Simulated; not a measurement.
Method: DFT PBE, scalar-relativistic, plane waves, PAW. All cells share a 420 eV cutoff and Γ-centred k meshes spaced at most 0.3 Å⁻¹ (0.19 for metals, 2π included).

Temperature and zero-point effects are left out. Only the structures computed here compete, so a lower one can exist. No run is spin-polarised.

Problem. Order these relaxed structures of NaF by energy, lowest first, with the energy over the lowest of them.
A.

```cif
data_structure
_symmetry_space_group_name_H-M 'Cmcm'
_symmetry_Int_Tables_number 63
_cell_length_a 3.9520
_cell_length_b 6.8132
_cell_length_c 4.6556
_cell_angle_alpha 90.000
_cell_angle_beta 90.000
_cell_angle_gamma 90.000
_cell_volume 125.36
loop_
_atom_site_label
_atom_site_type_symbol
_atom_site_symmetry_multiplicity
_atom_site_Wyckoff_symbol
_atom_site_fract_x
_atom_site_fract_y
_atom_site_fract_z
_atom_site_occupancy
Na1 Na 4 c 0.50000 0.66695 0.75000 1
F1 F 4 c 0.50000 0.66693 0.25000 1
```

B.

```cif
data_structure
_symmetry_space_group_name_H-M 'Fm-3m'
_symmetry_Int_Tables_number 225
_cell_length_a 4.7008
_cell_length_b 4.7008
_cell_length_c 4.7008
_cell_angle_alpha 90.000
_cell_angle_beta 90.000
_cell_angle_gamma 90.000
_cell_volume 103.87
loop_
_atom_site_label
_atom_site_type_symbol
_atom_site_symmetry_multiplicity
_atom_site_Wyckoff_symbol
_atom_site_fract_x
_atom_site_fract_y
_atom_site_fract_z
_atom_site_occupancy
Na1 Na 4 a 0.00000 0.00000 0.00000 1
F1 F 4 b 0.50000 0.00000 0.00000 1
```

C.

```cif
data_structure
_symmetry_space_group_name_H-M 'Fd-3m:1'
_symmetry_Int_Tables_number 227
_cell_length_a 5.8574
_cell_length_b 5.8574
_cell_length_c 5.8574
_cell_angle_alpha 90.000
_cell_angle_beta 90.000
_cell_angle_gamma 90.000
_cell_volume 200.97
loop_
_atom_site_label
_atom_site_type_symbol
_atom_site_symmetry_multiplicity
_atom_site_Wyckoff_symbol
_atom_site_fract_x
_atom_site_fract_y
_atom_site_fract_z
_atom_site_occupancy
Na1 Na 8 b 0.00000 0.00000 0.50000 1
F1 F 8 a 0.50000 0.00000 0.50000 1
```

D.

```cif
data_structure
_symmetry_space_group_name_H-M 'P6_3/mmc'
_symmetry_Int_Tables_number 194
_cell_length_a 3.2537
_cell_length_b 3.2537
_cell_length_c 5.6922
_cell_angle_alpha 90.000
_cell_angle_beta 90.000
_cell_angle_gamma 120.000
_cell_volume 52.19
loop_
_atom_site_label
_atom_site_type_symbol
_atom_site_symmetry_multiplicity
_atom_site_Wyckoff_symbol
_atom_site_fract_x
_atom_site_fract_y
_atom_site_fract_z
_atom_site_occupancy
Na1 Na 2 a 0.00000 0.00000 0.00000 1
F1 F 2 c 0.33333 0.66667 0.25000 1
```

Solution. B (0 meV/atom), A (35 meV/atom), D (44 meV/atom), C (751 meV/atom).

Wall times, where recorded: PBE cell relaxation (10 runs, 2 to 8 atoms), 0.55 s to 2.8 min each on 1 to 4 threads; PBE relaxation (2 atoms), 25 s on one thread. They ran on Arm Neoverse V1 or Arm Neoverse V2 (where recorded). Each time covers all that its run computed. Some hosts were shared, so the times are rough. The program was a development build.
